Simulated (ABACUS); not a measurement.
# W2C (P-3m1) in ABACUS: equation of state

Aim: energy against volume of W2C in PBE, for its equilibrium volume and stiffness.

All numbers are computed with ABACUS 3.10.1; they aren't measurements. Logs are shortened: lines on timing, memory, paths and dates and some standing lists are left out, and cuts for length are marked.

**1. The structure**

The structure is trigonal, space group P-3m1 (No. 164). Conventional cell: a = 3.070 Å, b = 3.070 Å, c = 4.678 Å, α = 90.00°, β = 90.00°, γ = 120.00°. W (site symmetry 3m) is surrounded by 3 C at 2.13 Å. C (site symmetry -3m) is surrounded by 6 W at 2.13 Å.

The cell comes from a database or a generator and needn't be the stable form of this composition.

**2. Equation of state, PBE, 11.97 Å³/atom (volume scaled by 0.94)**

File INPUT:

```
INPUT_PARAMETERS
suffix              W2C
calculation         scf
basis_type          pw
pseudo_dir          ./
symmetry            1
dft_functional      pbe
ecutwfc             82
pseudo_rcut         10
nspin               1
nbands              20
ks_solver           dav
smearing_method     fd
smearing_sigma      0.00367493
scf_thr             1e-08
scf_nmax            100
mixing_type         broyden
mixing_beta         0.7
cal_force           1
cal_stress          1
kpar                4
```

File STRU:

```
ATOMIC_SPECIES
W 183.8400 W.upf
C 12.0110 C.upf

LATTICE_CONSTANT
1.8897261246

LATTICE_VECTORS
3.0073740640 0.0000000000 0.0000000000
-1.5036870320 2.6044623381 0.0000000000
0.0000000000 0.0000000000 4.5829230794

ATOMIC_POSITIONS
Direct

W
0.0
2
0.6666666667 0.3333333333 0.2536690000 1 1 1
0.3333333333 0.6666666667 0.7463310000 1 1 1

C
0.0
1
0.0000000000 0.0000000000 0.0000000000 1 1 1
```

File KPT:

```
K_POINTS
0
Gamma
10 10 6 0 0 0
```

Potentials or basis: PseudoDojo NC SR 0.4.1 PBE standard, plane waves.

The run is started by

```
$ OMP_NUM_THREADS=1 mpirun -np 4 abacus > log
```

running log:

```text
ABACUS v3.10.1

               Atomic-orbital Based Ab-initio Computation at UStc

 ------------------------------------------------------------------------------------

 READING GENERAL INFORMATION
                           global_out_dir = OUT.W2C/
                           global_in_card = INPUT
                               pseudo_dir = ./
                              orbital_dir =
                                    DSIZE = 4
                                    GSIZE = 1

 READING UNITCELL INFORMATION
                                    ntype = 2
                  lattice constant (Bohr) = 1.88973
              lattice constant (Angstrom) = 1

 READING ATOM TYPE 1
                               atom label = W
                      L=0, number of zeta = 1
                      L=1, number of zeta = 1
                      L=2, number of zeta = 1
             number of atom for this type = 2

 READING ATOM TYPE 2
                               atom label = C
                      L=0, number of zeta = 1
                      L=1, number of zeta = 1
                      L=2, number of zeta = 1
             number of atom for this type = 1

                        TOTAL ATOM NUMBER = 3
DIRECT COORDINATES
    atom                   x                   y                   z     mag                  vx                  vy                  vz
taud_W1            0.6666666667        0.3333333333        0.2536690000  0.0000        0.0000000000        0.0000000000        0.0000000000
taud_W2            0.3333333333        0.6666666667        0.7463310000  0.0000        0.0000000000        0.0000000000        0.0000000000
taud_C1            0.0000000000        0.0000000000        0.0000000000  0.0000        0.0000000000        0.0000000000        0.0000000000

                          Volume (Bohr^3) = 242.239
                             Volume (A^3) = 35.8961

 Lattice vectors: (Cartesian coordinate: in unit of a_0)
             +3.00737                  +0                  +0
             -1.50369            +2.60446                  +0
                   +0                  +0            +4.58292
 Reciprocal vectors: (Cartesian coordinate: in unit of 2 pi/a_0)
            +0.332516           +0.191978                  -0
                   -0           +0.383956                  -0
                   +0                  -0           +0.218201
 The esolver type has been set to : ksdft_pw

                PAO radial cut off (Bohr) = 10

 Read in pseudopotential file is W.upf
                     pseudopotential type = NC
          exchange-correlation functional = PBE
                 nonlocal core correction = 1
                        valence electrons = 14
                                     lmax = 3
                           number of zeta = 4
                     number of projectors = 8
                           L of projector = 0
                           L of projector = 0
                           L of projector = 1
                           L of projector = 1
                           L of projector = 2
                           L of projector = 2
                           L of projector = 3
                           L of projector = 3
                PAO radial cut off (Bohr) = 10

 Read in pseudopotential file is C.upf
                     pseudopotential type = NC
          exchange-correlation functional = PBE
                 nonlocal core correction = 1
                        valence electrons = 4
                                     lmax = 1
                           number of zeta = 2
                     number of projectors = 4
                           L of projector = 0
                           L of projector = 0
                           L of projector = 1
                           L of projector = 1
     initial pseudo atomic orbital number = 24

 SETUP THE ELECTRONS NUMBER
             electron number of element W = 14
       total electron number of element W = 28
             electron number of element C = 4
       total electron number of element C = 4
            AUTOSET number of electrons:  = 32
                           occupied bands = 16
                                   NBANDS = 20
                                   NLOCAL = 27

%%%%%%%%%%%%%%%%%%%%%%%%%%%%%%%%%%%%%%%%%%%%%%%%%%%%%%%%%%%%%%%%%%%%%%%%%%%%%%%%%%%%%%%%%%%%%%%%%%%%%%%%%%
 Warning: the number of valence electrons in pseudopotential > 6 for W: [Xe] 4f14 5d4 6s2
 Pseudopotentials with additional electrons can yield (more) accurate outcomes, but may be less efficient.
 If you're confident that your chosen pseudopotential is appropriate, you can safely ignore this warning.
%%%%%%%%%%%%%%%%%%%%%%%%%%%%%%%%%%%%%%%%%%%%%%%%%%%%%%%%%%%%%%%%%%%%%%%%%%%%%%%%%%%%%%%%%%%%%%%%%%%%%%%%%%

 SETUP THE PLANE WAVE BASIS
 energy cutoff for charge/potential (unit:Ry) = 328
            fft grid for charge/potential = [ 36, 36, 50 ]
                        fft grid division = [ 1, 1, 1 ]
        big fft grid for charge/potential = [ 36, 36, 50 ]
                                     nbxx = 64800
                                     nrxx = 64800

 SETUP PLANE WAVES FOR CHARGE/POTENTIAL
                    number of plane waves = 24241
                         number of sticks = 745

 PARALLEL PW FOR CHARGE/POTENTIAL
     PROC   COLUMNS(POT)             PW
        1            745          24241
 --------------- sum -------------------
        1            745          24241
                            number of |g| = 1192
                                  max |g| = 29.6566
                                  min |g| = 0

----------- Double Check Mixing Parameters Begin ------------
mixing_type: broyden
mixing_beta: 0.7
mixing_gg0: 1
mixing_gg0_min: 0.1
mixing_ndim: 8
----------- Double Check Mixing Parameters End ------------

 LATTICE VECTORS: (CARTESIAN COORDINATE: IN UNIT OF A0)
             +3.00737                  +0                  +0
             -1.50369            +2.60446                  +0
                   +0                  +0            +4.58292
                       right hand lattice = 1
                                   NORM_A = 3.00737
                                   NORM_B = 3.00737
                                   NORM_C = 4.58292
                           ALPHA (DEGREE) = 90
                           BETA  (DEGREE) = 90
                           GAMMA (DEGREE) = 120

 The lattice vectors have been changed (STRU_SIMPLE.cif)

(for optimal symmetric configuration:)
                             BRAVAIS TYPE = 4
                     BRAVAIS LATTICE NAME = 04. Hexagonal cell
                                    ibrav = 4
                                    IBRAV = 4
                                  BRAVAIS = HEXAGONAL CELL
                       LATTICE CONSTANT A = 3.00737
                                C/A RATIO = 1.5239
Original cell was already a primitive cell.
                        ROTATION MATRICES = 24
              PURE POINT GROUP OPERATIONS = 12
                   SPACE GROUP OPERATIONS = 12
                                       C2 = 3
                                       C3 = 2
                                       C4 = 0
                                       C6 = 0
                                       S1 = 3
                                       S3 = 0
                                       S4 = 0
                                       S6 = 2
                              POINT GROUP = D_3d
                                       C2 = 3
                                       C3 = 2
                                       C4 = 0
                                       C6 = 0
                                       S1 = 3
                                       S3 = 0
                                       S4 = 0
                                       S6 = 2
               POINT GROUP IN SPACE GROUP = D_3d

 SETUP K-POINTS
                                    nspin = 1
                   Input type of k points = Monkhorst-Pack(Gamma)
                                   nkstot = 600
                       right hand lattice = 1
(for reciprocal lattice: )
                             BRAVAIS TYPE = 4
                     BRAVAIS LATTICE NAME = 04. Hexagonal cell
                                    ibrav = 4
                       right hand lattice = 1
(for k-lattice: )
                             BRAVAIS TYPE = 4
                     BRAVAIS LATTICE NAME = 04. Hexagonal cell
                                    ibrav = 4
                       right hand lattice = 1
                        ROTATION MATRICES = 24
                               nkstot_ibz = 72
K-POINTS REDUCTION ACCORDING TO SYMMETRY
     IBZ    DIRECT_X    DIRECT_Y    DIRECT_Z  WEIGHT  ibz2bz
       1  0.00000000  0.00000000  0.00000000  0.0017       0
       2 -0.10000000  0.10000000  0.00000000  0.0100       1
       3 -0.20000000  0.20000000  0.00000000  0.0100       2
       4 -0.30000000  0.30000000  0.00000000  0.0100       3
       5 -0.40000000  0.40000000  0.00000000  0.0100       4
       6  0.50000000  0.50000000  0.00000000  0.0050       5
[... 22 lines left out ...]
      29  0.40000000  0.50000000  0.16666667  0.0200     115
      30  0.40000000 -0.30000000  0.16666667  0.0200     116
[... 42 further k points ...]

                               nkstot now = 72
[... K-POINTS DIRECT COORDINATES: 72 rows ...]

           k-point number in this process = 18
       minimum distributed K point number = 18
[... stars of the k points ...]

[... K-POINTS CARTESIAN COORDINATES: 18 rows ...]

[... K-POINTS DIRECT COORDINATES: 18 rows ...]

 SETUP PLANE WAVES FOR WAVE FUNCTIONS
     energy cutoff for wavefunc (unit:Ry) = 82
              fft grid for wave functions = [ 36, 36, 50 ]
                    number of plane waves = 4271
                         number of sticks = 235

 PARALLEL PW FOR WAVE FUNCTIONS
     PROC   COLUMNS(POT)             PW
        1            235           4271
 --------------- sum -------------------
        1            235           4271

 SETUP NONLOCAL PSEUDOPOTENTIALS IN PLANE WAVE BASIS
 W non-local projectors:
 projector 1 L=0
 projector 2 L=0
 projector 3 L=1
 projector 4 L=1
 projector 5 L=2
 projector 6 L=2
 projector 7 L=3
 projector 8 L=3
 C non-local projectors:
 projector 1 L=0
 projector 2 L=0
 projector 3 L=1
 projector 4 L=1
      TOTAL NUMBER OF NONLOCAL PROJECTORS = 72

 Init Non-Local PseudoPotential table :
 Init Non-Local-Pseudopotential done.

                                     npwx = 3062

 Make real space PAO into reciprocal space.
       max mesh points in Pseudopotential = 1001
     dq(describe PAO in reciprocal space) = 0.01
                                    max q = 1091

 number of pseudo atomic orbitals for W is 4
WARNING: norm of atomic wavefunction # 3 of atomic type W is 0.999981, renormalized
WARNING: norm of atomic wavefunction # 4 of atomic type W is 0.99991, renormalized

 number of pseudo atomic orbitals for C is 2
WARNING: norm of atomic wavefunction # 2 of atomic type C is 0.999989, renormalized

 -------------------------------------------
 SELF-CONSISTENT
 -------------------------------------------
                                 init_chg = atomic

 PW ALGORITHM --------------- ION=   1  ELEC=   1--------------------------------

 Density error is 0.565196355544
                          Error Threshold = 0.01
----------------------------------------------------------
     Energy           Rydberg                 eV
----------------------------------------------------------
 E_KohnSham     -315.1884659135      -4288.3590803030
 E_Harris       -317.6795333974      -4322.2517921863
 E_Fermi        1.7043232804         23.1885078476
----------------------------------------------------------
[... 63 lines left out ...]
 Density error is 9.1089569352e-09
                          Error Threshold = 6.34474346008e-10
----------------------------------------------------------
     Energy           Rydberg                 eV
----------------------------------------------------------
 E_KohnSham     -315.4392627480      -4291.7713462923
 E_KS(sigma->0) -315.4385990234      -4291.7623158559
 E_Harris       -315.4392054878      -4291.7705672276
 E_band         -9.4582990610        -128.6867606177
 E_one_elec     -27.2874202483       -371.2643990973
 E_Hartree      34.2495538769        465.9890866833
 E_xc           -70.8336754357       -963.7415962088
 E_Ewald        -251.5663934917      -3422.7363767967
 E_entropy(-TS) -0.0013274492        -0.0180608727
 E_descf        0.0000000000         0.0000000000
 E_exx          0.0000000000         0.0000000000
 E_Fermi        1.6746175472         22.7843406124
----------------------------------------------------------

 charge density convergence is achieved
 final etot is -4291.7713463 eV
 EFERMI = 22.784340612 eV

 STATE ENERGY(eV) AND OCCUPATIONS    NSPIN == 1
 1/18 kpoint (Cartesian) = 0.0000 0.0000 0.0000 (3019 pws)
       1       -51.9479     0.00333333
       2       -51.8472     0.00333333
       3       -16.7781     0.00333333
       4       -16.0094     0.00333333
       5       -16.0094     0.00333333
       6       -15.8461     0.00333333
[... 12 lines left out ...]
      19        23.4010    1.46751e-08
      20        23.4010    1.46751e-08
[... 93 lines left out ...]
       4       -16.4145      0.0100000
       5       -16.3262      0.0100000
       6       -16.2205      0.0100000
[... 12 lines left out ...]
      19        26.1421    6.83569e-32
      20        26.3393    1.32494e-33

[... levels at 12 further k points ...]

------------------------------------------------------------------------------------------
 TOTAL-FORCE (eV/Angstrom)
------------------------------------------------------------------------------------------
                        W1         0.0000000000         0.0000000000         0.6250579364
                        W2         0.0000000000         0.0000000000        -0.6250579364
                        C1         0.0000000000         0.0000000000         0.0000000000
------------------------------------------------------------------------------------------

----------------------------------------------------------------
 TOTAL-STRESS (KBAR)
----------------------------------------------------------------
       207.2685178880        -0.0000000000         0.0000000000
         0.0000000000       207.2685178890        -0.0000000000
         0.0000000000        -0.0000000000       234.1217996125
----------------------------------------------------------------
 TOTAL-PRESSURE: 216.219612 KBAR

 --------------------------------------------
 !FINAL_ETOT_IS -4291.7713462922738472 eV
 --------------------------------------------
```

It took 16 s on 4 MPI ranks of Intel Xeon 6975P-C (Granite Rapids), shared host; peak memory 0.4 GiB.

What came out:

| Item | Value |
| --- | --- |
| Free energy | -4291.7713 eV |
| Pressure | 21.6 GPa |
| Largest force | 0.625 eV/Å |
| Band gap on the k mesh | none (metal or under the smearing width) |

Caveat: there are fewer bands than atomic start orbitals, so a level may be missed at k points of high symmetry.

**3. Equation of state, PBE, 12.22 Å³/atom (volume scaled by 0.96)**

INPUT is that of step 2.

Edit STRU of step 2 so:

```diff
@@ -8,5 +8,5 @@
 LATTICE_VECTORS
-3.0073740640 0.0000000000 0.0000000000
--1.5036870320 2.6044623381 0.0000000000
-0.0000000000 0.0000000000 4.5829230794
+3.0285534524 0.0000000000 0.0000000000
+-1.5142767262 2.6228042265 0.0000000000
+0.0000000000 0.0000000000 4.6151982490
```

KPT is that of step 2.

Potentials or basis: PseudoDojo NC SR 0.4.1 PBE standard, plane waves.

The run is started by

```
$ OMP_NUM_THREADS=1 mpirun -np 4 abacus > log
```

Wall time 19 s (4 MPI ranks of Intel Xeon 6975P-C (Granite Rapids), shared host); peak memory 0.4 GiB.

The run converged. Its results:

```yaml
Free_energy: -4291.8540 eV
Pressure: 13.0 GPa
Largest_force: 0.419 eV/Å
Band_gap_on_the_k_mesh: none (metal or under the smearing width)
```

Caveat: there are fewer bands than atomic start orbitals, so a level may be missed at k points of high symmetry.

**4. Equation of state, PBE, 12.47 Å³/atom (volume scaled by 0.98)**

INPUT is that of step 3.

Edit STRU of step 3 so:

```diff
@@ -8,5 +8,5 @@
 LATTICE_VECTORS
-3.0285534524 0.0000000000 0.0000000000
--1.5142767262 2.6228042265 0.0000000000
-0.0000000000 0.0000000000 4.6151982490
+3.0494406880 0.0000000000 0.0000000000
+-1.5247203440 2.6408931031 0.0000000000
+0.0000000000 0.0000000000 4.6470282083
```

KPT is that of step 3.

The run is started by

```
$ OMP_NUM_THREADS=1 mpirun -np 4 abacus > log
```

Wall time 16 s (4 MPI ranks of Intel Xeon 6975P-C (Granite Rapids), shared host); peak memory 0.44 GiB.

It converged, with:

- Free energy: -4291.8977 eV
- Pressure: 5.3 GPa
- Largest force: 0.224 eV/Å
- Band gap on the k mesh: none (metal or under the smearing width)

Caveat: there are fewer bands than atomic start orbitals, so a level may be missed at k points of high symmetry.

**5. Equation of state, PBE, 12.73 Å³/atom**

INPUT is that of step 4.

Edit STRU of step 4 so:

```diff
@@ -8,5 +8,5 @@
 LATTICE_VECTORS
-3.0494406880 0.0000000000 0.0000000000
--1.5247203440 2.6408931031 0.0000000000
-0.0000000000 0.0000000000 4.6470282083
+3.0700456420 0.0000000000 0.0000000000
+-1.5350228210 2.6587375167 0.0000000000
+0.0000000000 0.0000000000 4.6784280000
```

KPT is that of step 4.

The run is started by

```
$ OMP_NUM_THREADS=1 mpirun -np 4 abacus > log
```

Wall time 19 s (4 MPI ranks of Intel Xeon 6975P-C (Granite Rapids), shared host); peak memory 0.44 GiB.

It converged, with:

| Item | Value |
| --- | --- |
| Free energy | -4291.9065 eV |
| Pressure | -1.7 GPa |
| Largest force | 0.044 eV/Å |
| Band gap on the k mesh | none (metal or under the smearing width) |

Caveat: there are fewer bands than atomic start orbitals, so a level may be missed at k points of high symmetry.

**6. Equation of state, PBE, 12.98 Å³/atom (volume scaled by 1.02)**

INPUT is that of step 5.

Edit STRU of step 5 so:

```diff
@@ -8,5 +8,5 @@
 LATTICE_VECTORS
-3.0700456420 0.0000000000 0.0000000000
--1.5350228210 2.6587375167 0.0000000000
-0.0000000000 0.0000000000 4.6784280000
+3.0903776626 0.0000000000 0.0000000000
+-1.5451888313 2.6763455631 0.0000000000
+0.0000000000 0.0000000000 4.7094118698
```

KPT is that of step 5.

Potentials or basis: PseudoDojo NC SR 0.4.1 PBE standard, plane waves.

The run is started by

```
$ OMP_NUM_THREADS=1 mpirun -np 4 abacus > log
```

Run time: 18 s. Hardware: 4 MPI ranks of Intel Xeon 6975P-C (Granite Rapids), shared host; peak memory 0.44 GiB.

The run converged. Its results:

```
Free energy            : -4291.8839 eV
Pressure               : -7.9 GPa
Largest force          : 0.122 eV/Å
Band gap on the k mesh : none (metal or under the smearing width)
```

Caveat: there are fewer bands than atomic start orbitals, so a level may be missed at k points of high symmetry.

**7. Equation of state, PBE, 13.24 Å³/atom (volume scaled by 1.04)**

INPUT is that of step 6.

Edit STRU of step 6 so:

```diff
@@ -8,5 +8,5 @@
 LATTICE_VECTORS
-3.0903776626 0.0000000000 0.0000000000
--1.5451888313 2.6763455631 0.0000000000
-0.0000000000 0.0000000000 4.7094118698
+3.1104456123 0.0000000000 0.0000000000
+-1.5552228062 2.6937249173 0.0000000000
+0.0000000000 0.0000000000 4.7399933233
```

KPT is that of step 6.

The run is started by

```
$ OMP_NUM_THREADS=1 mpirun -np 4 abacus > log
```

Wall time 16 s (4 MPI ranks of Intel Xeon 6975P-C (Granite Rapids), shared host); peak memory 0.44 GiB.

The run converged. Its results:

* Free energy: -4291.8331 eV
* Pressure: -13.5 GPa
* Largest force: 0.276 eV/Å
* Band gap on the k mesh: none (metal or under the smearing width)

Caveat: there are fewer bands than atomic start orbitals, so a level may be missed at k points of high symmetry.

(Part 1 of 2 ends here.)
